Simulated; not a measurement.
# SnS (Cmcm): band structure with PBE

Aim: the band structure of SnS with PBE.

All numbers are computed with an electronic-structure code; they aren't measurements. Logs are shortened: lines on timing, memory, paths and dates and some standing lists are left out, and cuts for length are marked.

**1. Starting point**

The structure is orthorhombic, space group Cmcm (No. 63). The conventional cell has a = 4.148 Å, b = 11.480 Å, c = 4.177 Å, α = 90.00°, β = 90.00°, γ = 90.00°. Sn (site symmetry m2m) has 5 S at 2.63 to 2.96 Å as nearest neighbours. S (site symmetry m2m) is surrounded by 5 Sn at 2.63 to 2.96 Å.

Measurements of this composition are mostly on another form, of space group No. 62.

**2. Band structure, PBE, spin-orbit coupling, no magnetisation**

File input.yaml:

```yaml
crystal:
  lattice:
    - [2.074, -5.74, 0.0]
    - [2.074, 5.74, 0.0]
    - [0.0, 0.0, 4.177]
  atoms:
    - { symbol: Sn, position: [0.12, 0.88, 0.75] }
    - { symbol: Sn, position: [0.88, 0.12, 0.25] }
    - { symbol: S, position: [0.349, 0.651, 0.75] }
    - { symbol: S, position: [0.651, 0.349, 0.25] }
hamiltonian:
  xc: pbe
  pseudopotentials: { kind: paw_fr }
magnetization:
  noncollinear: true
  spin_orbit: true
kpoints:
  mp_grid: { grid: [7, 7, 7] }
  band_path:
    path:
      - [[0.0, 0.0, 0.0], [0.2826387658, 0.2826387658, 0.0], [0.0, 0.5, 0.0], [0.0, 0.5, 0.5], [0.2826387658, 0.2826387658, 0.5], [0.0, 0.0, 0.5], [0.0, 0.0, 0.0], [-0.5, 0.5, 0.0], [-0.2826387658, 0.7173612342, 0.0], [-0.2826387658, 0.7173612342, 0.5], [-0.5, 0.5, 0.5], [-0.5, 0.5, 0.0]]
      - [[0.0, 0.0, 0.5], [-0.5, 0.5, 0.5]]
    npoints: 14
scf:
  occupations: { method: fermi_dirac, width: 0.05 }
  n_extra_bands: 10
output:
  forces: true
  stress: true
  eigenvalues: true
  fatbands: true
```

Potentials or basis: built-in PAW.

Started as:

```console
$ dft run input.yaml --threads 2 --pin off --max-ram 5120MiB --backend cpu --events-out ev --progress --plain --runs-dir out
```

What it wrote:

```text
Warning: RAYON_NUM_THREADS=2 ignored (pool sized by the plan → 2); use --threads N
scf.n_extra_bands = 10 over 40 filled bands (N_el = 40.0): the run solves 50 bands
Engine: dft, aarch64-unknown-linux-gnu
Pseudopotentials: kind: paw_fr
Pseudopotential: Sn, paw_fr, valence charge 14, recommended cutoff 420 eV (normal), Sn.paw#standard-fr
Pseudopotential: S, paw_fr, valence charge 6, recommended cutoff 420 eV (normal), S.paw#standard-fr
Functional definition: PBE
  parameter kappa = 0.804
  parameter beta = 0.06672455060314922
  exchange = pbe_x(kappa = kappa, mu = beta*pi^2/3)
  correlation = pbe_c(beta = beta)
non-collinear run that drives no moment, with spin-orbit: no starting moment large enough to seed its density (crystal.atoms[].spin), no starting occupations that ask for one, no magnetisation constraint and no magnetic field, so the semilocal B_xc is pinned to zero
Crystal: 4 atoms, lattice volume = 99.452 Å³
Basis set: ecut = 420 eV, 1941 PW (Γ), exchange–correlation on 90×90×60 points (8 copies of the dense FFT grid, shifted against one another)
Bands: 50, of which v1, the nominal top of the filled ones, is band 40 counted from 1 (39 counted from 0)
Symmetry: 8 space group operations + 8 with time reversal
Magnetic group: BNS 63.458 (UNI 556), of the structure as read, at distance tolerance 4.6e-5 Å
k-points: 64 of 343
Projection manifold: j_resolved (fully-relativistic pseudo-atomic orbitals)
Non-local potential: Sn, projectors of the file, l = 0: 2, l = 1: 4, l = 2: 4, l = 3: 4
Non-local potential: S, projectors of the file, l = 0: 2, l = 1: 4, l = 2: 4
PAW form: soft (Blöchl's): semilocal exchange-correlation on the pseudo side does not see the compensation charge
PAW one-centre angular grid: Sn, 590 points (default); XC on 64 Gauss nodes
PAW one-centre angular grid: S, 110 points (default); XC on 64 Gauss nodes
Initial density: superposition of atomic densities (chi_scale 0.1, normalization cell, long waves kept (reshape's long-wave potential 0.02 eV rms))
Initial wavefunctions: pseudopotential atomic-orbital guess
Functional: x = pbe(κ = 0.804, μ = 0.2195149727645171), c = pbe(β = 0.06672455060314922)
SCF iter   1: F=—  HF=-13858.648217 eV  |F-HF|=—  |Δ(HF+E_count)|=         —  Δρ=2.25e-2  dr2=6.24e-1  dr2_m=0.00e0 (ungated)  ethr=3.10e-3  |M|=0.00e0 ∫|m|=0.00e0 μB  |m|>n=0.0e0 m-floor=0.0e0 τ_xc=0.0e0  β_m=0.30  ⟨swp⟩=8.7  Hψ=7944  notcnv=0  defer=6
preconditioner: auto → Resta (q_TF=auto, 2.344 Å⁻¹)  ε∞=3.0  [insulator: Δε(μ)=0.873 eV  Ē_g=16.475 eV  σ=0.050 eV  W_gap=1.00  n_scr=26 (ndim 8)  ℏωp=23.5 eV  f_vac=0.000  D(μ)=0.00/eV (n_scr^D=0)  ε∞_Penn≈3.0]
spin=Noncollinear: Resta preconditioning applied to the charge; magnetization (m_x, m_y, m_z) channels mix plain (no charge-response kernel on spin).
SCF iter   2: F=—  HF=-13858.554129 eV  |F-HF|=—  |Δ(HF+E_count)|=   9.41e-2  Δρ=1.52e-2  dr2=2.47e-1  dr2_m=0.00e0 (ungated)  ethr=1.56e-3  |M|=0.00e0 ∫|m|=0.00e0 μB  |m|>n=0.0e0 m-floor=0.0e0 τ_xc=0.0e0  β_m=0.55  ⟨swp⟩=1.7  Hψ=1922  notcnv=0  defer=94
SCF iter   3: F=—  HF=-13858.523963 eV  |F-HF|=—  |Δ(HF+E_count)|=   3.02e-2  Δρ=3.93e-3  dr2=1.21e-2  dr2_m=0.00e0 (ungated)  ethr=6.18e-4  |M|=0.00e0 ∫|m|=0.00e0 μB  |m|>n=0.0e0 m-floor=0.0e0 τ_xc=0.0e0  β_m=0.70  ⟨swp⟩=3.0  Hψ=2952  notcnv=0  defer=172
SCF iter   4: F=—  HF=-13858.527628 eV  |F-HF|=—  |Δ(HF+E_count)|=   3.66e-3  Δρ=6.00e-4  dr2=3.55e-4  dr2_m=0.00e0 (ungated)  ethr=3.02e-5  |M|=0.00e0 ∫|m|=0.00e0 μB  |m|>n=0.0e0 m-floor=0.0e0 τ_xc=0.0e0  β_m=0.76  ⟨swp⟩=2.8  Hψ=2262  notcnv=0  defer=172
SCF iter   5: F=—  HF=-13858.527876 eV  |F-HF|=—  |Δ(HF+E_count)|=   2.48e-4  Δρ=2.18e-4  dr2=6.00e-5  dr2_m=0.00e0 (ungated)  ethr=8.88e-7  |M|=0.00e0 ∫|m|=0.00e0 μB  |m|>n=0.0e0 m-floor=0.0e0 τ_xc=0.0e0  β_m=0.81  ⟨swp⟩=2.1  Hψ=2671  notcnv=0  defer=172
SCF iter   6: F=—  HF=-13858.527925 eV  |F-HF|=—  |Δ(HF+E_count)|=   4.90e-5  Δρ=5.21e-5  dr2=3.03e-6  dr2_m=0.00e0 (ungated)  ethr=1.50e-7  |M|=0.00e0 ∫|m|=0.00e0 μB  |m|>n=0.0e0 m-floor=0.0e0 τ_xc=0.0e0  β_m=0.90  ⟨swp⟩=3.0  Hψ=2867  notcnv=0  defer=172
SCF iter   7: F=-13858.527929 eV  HF=-13858.527929 eV  |F-HF|=7.06e-8  |Δ(HF+E_count)|=   4.12e-6  Δρ=8.08e-6  dr2=5.76e-8  dr2_m=0.00e0 (ungated)  ethr=2.50e-10  |M|=0.00e0 ∫|m|=0.00e0 μB  |m|>n=0.0e0 m-floor=0.0e0 τ_xc=0.0e0  ⟨swp⟩=9.8  Hψ=7741  notcnv=0
SCF 1 converged in 7 iterations: F = -13858.527929 eV  dr2 = 5.76e-8
NSCF: frozen V_eff on 170 k-points
SCF converged after 7 iterations
Magnetization: |M| = 0.0000 μB,  M = (+0.0000, +0.0000, +0.0000) μB
Absolute magnetization: 0.0000 μB (∫|m|)
  site 0: m = (+0.0000, +0.0000, +0.0000) μB, |m| = 0.0000 μB  (R = 1.08 Å)
  site 1: m = (+0.0000, +0.0000, +0.0000) μB, |m| = 0.0000 μB  (R = 1.08 Å)
  site 2: m = (+0.0000, +0.0000, +0.0000) μB, |m| = 0.0000 μB  (R = 1.08 Å)
  site 3: m = (+0.0000, +0.0000, +0.0000) μB, |m| = 0.0000 μB  (R = 1.08 Å)
Free energy (F): -13858.527929 eV
Harris-Foulkes:  -13858.527929 eV  (|F-HF|=7.06e-8)
Internal energy: -13858.527922 eV  (E = F + TS)
E sigma→0 (E₀):  -13858.527926 eV
Entropy (-TS):   -0.000007 eV (-0.002 meV/atom)
Fermi energy:    8.223801 eV
--- Per-component energies (eV) ---
  E_band       = -215.393174
  E_kinetic    = 581.167830
  E_local      = -2169.469313  (includes V_loc(G=0)·N_el)
  E_nonlocal   = -8.190854
  E_hartree    = 1229.086028
  E_xc         = -960.046601
  E_vxc        = -366.540779  (∫ρ·V_xc dr)
  E_paw        = -9471.513431  (= ΣΔE_a)
  E_vpaw       = -710.530926  (= ΣTr[D̂ρ^β])
  E_aug_tail   = 0.000002  (compensation charges beyond the density's cutoff)
  E_ewald      = -3059.561584
  E_smearing   = -0.000007  (= −TS)
  E_closure    = 0.000000  (closes the sum)
  Σ components = -13858.527929   (vs F -13858.527929, Δ=0.00e0)
--- Forces (eV/Å), atoms counted from 1 ---
  atom   1  Sn     0.00000000    -0.43265835     0.00000000
  atom   2  Sn     0.00000000     0.43265835     0.00000000
  atom   3  S      0.00000000     0.04363609     0.00000000
  atom   4  S      0.00000000    -0.04363609     0.00000000
  max |Σ_I F_I| component: 6.94e-18 eV/Å
--- Stress (GPa, compression-positive) ---
       -1.883054       0.000000       0.000000
        0.000000      -0.396637       0.000000
        0.000000       0.000000      -1.891975
  P = ⅓ Tr σ = -1.3906 GPa (-13.906 kbar)
--- Band table (eV; the first three rows and the last of 64) ---
  k-point 0: bands = ["-14.0652", "-14.0652", "-14.0600", "-14.0600", "-14.0285", "-14.0285", "-14.0156", "-14.0156", "-13.0367", "-13.0367", "-13.0357", "-13.0357", "-13.0091", "-13.0091", "-12.9928", "-12.9928", "-12.9808", "-12.9808", "-12.9654", "-12.9654", "-5.5704", "-5.5704", "-3.8946", "-3.8946", "2.0100", "2.0100", "2.2547", "2.2547", "3.4004", "3.4004", "4.3744", "4.3744", "4.8216", "4.8216", "5.6436", "5.6436", "6.1293", "6.1293", "7.2926", "7.2926", "11.6120", "11.6120", "11.7450", "11.7450", "11.8506", "11.8506", "12.2366", "12.2366", "12.9409", "12.9409"]
  k-point 1: bands = ["-14.0646", "-14.0646", "-14.0600", "-14.0600", "-14.0276", "-14.0276", "-14.0158", "-14.0158", "-13.0372", "-13.0372", "-13.0344", "-13.0344", "-13.0080", "-13.0080", "-12.9910", "-12.9910", "-12.9814", "-12.9814", "-12.9670", "-12.9670", "-5.4622", "-5.4622", "-3.9110", "-3.9110", "1.6177", "1.6177", "2.1914", "2.1914", "3.2528", "3.2528", "4.6986", "4.6986", "4.9629", "4.9629", "5.7589", "5.7589", "6.3660", "6.3660", "7.1563", "7.1563", "11.0335", "11.0335", "11.2099", "11.2099", "11.9169", "11.9169", "12.1758", "12.1758", "12.5206", "12.5206"]
  k-point 2: bands = ["-14.0634", "-14.0634", "-14.0603", "-14.0603", "-14.0250", "-14.0250", "-14.0166", "-14.0166", "-13.0366", "-13.0366", "-13.0333", "-13.0333", "-13.0047", "-13.0047", "-12.9878", "-12.9878", "-12.9828", "-12.9828", "-12.9702", "-12.9702", "-5.1573", "-5.1573", "-4.0128", "-4.0128", "1.0370", "1.0370", "1.7403", "1.7403", "3.3878", "3.3878", "5.0361", "5.0361", "5.3381", "5.3381", "6.0236", "6.0236", "6.8743", "6.8743", "6.9773", "6.9773", "10.0317", "10.0317", "10.1882", "10.1882", "10.5104", "10.5104", "11.3136", "11.3136", "12.7314", "12.7314"]
  k-point 63: bands = ["-14.0624", "-14.0624", "-14.0621", "-14.0621", "-14.0207", "-14.0207", "-14.0174", "-14.0174", "-13.0341", "-13.0341", "-13.0333", "-13.0333", "-13.0034", "-13.0034", "-12.9985", "-12.9985", "-12.9729", "-12.9729", "-12.9686", "-12.9686", "-4.6052", "-4.6052", "-4.3096", "-4.3096", "0.1682", "0.1682", "0.6379", "0.6379", "5.6104", "5.6104", "5.7024", "5.7024", "6.0631", "6.0631", "6.1560", "6.1560", "6.7045", "6.7045", "7.2260", "7.2260", "9.1362", "9.1362", "10.0145", "10.0145", "10.2715", "10.2715", "10.6130", "10.6130", "10.9756", "10.9756"]
```

It took 2.2 min on 2 threads of Arm Neoverse V1, shared host; peak memory 1 GiB.

What came out:

```yaml
Free_energy: -13858.5279 eV
Pressure: -1.4 GPa
Largest_force: 0.433 eV/Å
Band_gap_on_the_k_mesh: 0.83 eV, indirect (least direct gap 0.94 eV)
Band_gap_along_the_path: 0.62 eV, direct
```

Forces in eV/Å, atoms in the order of the input:
```
Sn   0.000 -0.433  0.000
Sn   0.000  0.433  0.000
S    0.000  0.044  0.000
S    0.000 -0.044  0.000
```

Levels at the corners of the path, in eV from the valence-band top:
| point | band 38 | band 39 | band 40 | band 41 | band 42 | band 43 |
| --- | --- | --- | --- | --- | --- | --- |
| Γ | -1.71 | -0.55 | -0.55 | 3.77 | 3.77 | 3.90 |
| X | -1.29 | -0.02 | -0.02 | 1.08 | 1.08 | 1.44 |
| S | -0.80 | -0.19 | -0.19 | 1.29 | 1.29 | 1.50 |
| R | -1.72 | -1.72 | -1.72 | 2.59 | 2.59 | 2.59 |
| A | -1.82 | -1.79 | -1.79 | 2.40 | 2.40 | 2.53 |
| Z | -0.40 | -0.40 | -0.40 | 1.20 | 1.20 | 1.20 |
| Γ | -1.71 | -0.55 | -0.55 | 3.77 | 3.77 | 3.90 |
| Y | -1.69 | -0.62 | -0.62 | 0.62 | 0.62 | 3.33 |
| X1 | -1.29 | -0.02 | -0.02 | 1.08 | 1.08 | 1.44 |
| A1 | -1.82 | -1.79 | -1.79 | 2.40 | 2.40 | 2.53 |
| T | -1.06 | -1.06 | -1.06 | 1.84 | 1.84 | 1.84 |
| Y | -1.69 | -0.62 | -0.62 | 0.62 | 0.62 | 3.33 |
| Z | -0.40 | -0.40 | -0.40 | 1.20 | 1.20 | 1.20 |
| T | -1.06 | -1.06 | -1.06 | 1.84 | 1.84 | 1.84 |

Caveat: the k mesh misses the band edges, so the gap on the mesh is wider than the one along the path; the cell was measured hot, at 905 K.
